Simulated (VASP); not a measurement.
Ba2H7O12 (a cell with a defect), 21 atoms in the cell. The cell holds a defect, 21 atoms: a = 6.252 Å, b = 6.252 Å, c = 9.004 Å, α = 102.41°, β = 102.41°, γ = 60.42°. 

| Item | Value |
| --- | --- |
| Program | VASP 6.6.1 |
| Task | single point |
| Functional | PBE |
| Potentials or basis | VASP PAW PBE potentials, release 64 (Ba_sv, H, O) |
| Cutoff | 520 eV |
| k mesh | 2 × 2 × 1 |
| Occupations | fermi-dirac, width 0.05 eV |
| Spin | no spin polarisation |
| Dipole correction | no |
| Further INCAR settings | LREAL = Auto; ALGO = Normal; EDIFF = 1e-06; NBANDS = 66 |

Potentials or basis: VASP PAW PBE potentials, release 64 (Ba_sv, H, O).

The run is started by

```sh
$ cat potpaw_PBE.64/Ba_sv/POTCAR potpaw_PBE.64/H/POTCAR potpaw_PBE.64/O/POTCAR > POTCAR
$ mpirun -np 1 vasp_std > vasp.out
```

Hardware: 1 thread of AMD EPYC 9R45 96-Core Processor (Zen 5), on a shared host.

Task: Estimate the wall time of this run.

Result: It took 3.9 min on 1 thread of AMD EPYC 9R45 96-Core Processor (Zen 5) (shared host), peak memory 0.38 GiB. Counts: scf iterations 35, k points 4.
